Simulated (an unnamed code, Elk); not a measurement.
**Where the states of K lie**

```xyz
1
Lattice="0.0000 3.3919 3.3919 3.3919 0.0000 3.3919 3.3919 3.3919 0.0000" Properties=species:S:1:pos:R:3 pbc="T T T"
K     0.0000    0.0000    0.0000
```

The conventional cell has a = 6.784 Å, b = 6.784 Å, c = 6.784 Å, α = 90.00°, β = 90.00°, γ = 90.00°.

The cell is the one relaxed in the Materials Project (mp-10157), not relaxed further here; entries there can be hypothetical.

These are results of Elk 11.2.3 with local patches, DFT, TB-mBJ exchange potential with LDA correlation, all-electron APW+lo, Dirac cores, scalar-relativistic bands, not measurements.

Numerical set-up: a Γ-centred 7×7×7 k mesh, Fermi–Dirac smearing of 0.0816 eV, R·Kmax = 8 on the mean sphere radius, lmax = 10, no spin polarisation; local orbitals for empty d or f shells were added to the species files; the unnamed code's LAPW agrees with Elk's plain run of this crystal in finding no gap (where the two part, Elk's levels and gaps are left out).

States per eV and cell, averaged over 0.6 eV, from -2.1 to 3.5 eV, with energies (bin centres) from the Fermi level; empty bins are left out. The partial columns, the largest 4 alone, are parts inside the muffin-tin spheres by angular momentum, or the part between the spheres (interstitial), summed over atoms of an element.

```
E (eV)  total  interstitial   K d   K s   K p
  -1.9   0.15          0.14  0.00  0.01  0.00
  -1.3   0.40          0.37  0.00  0.02  0.00
  -0.7   0.60          0.56  0.01  0.03  0.01
  -0.1   0.91          0.83  0.02  0.04  0.02
   0.5   1.06          0.95  0.04  0.03  0.02
   1.0   0.99          0.88  0.07  0.01  0.03
   1.6   2.13          1.80  0.26  0.02  0.05
   2.2   1.99          1.56  0.39  0.01  0.03
   2.8   1.57          1.12  0.42  0.01  0.01
   3.3   3.06          2.01  0.98  0.04  0.03
```

Q: Which of the resolved shells contributes most within 0.3 eV of the Fermi level?

A: K s, with 4 % of all states there; K d follows with 3 %.

Wall time of the runs: unnamed code, 3.3 s on one thread (processor not recorded). Some hosts were shared, so the times are rough. The unnamed code was a development build.
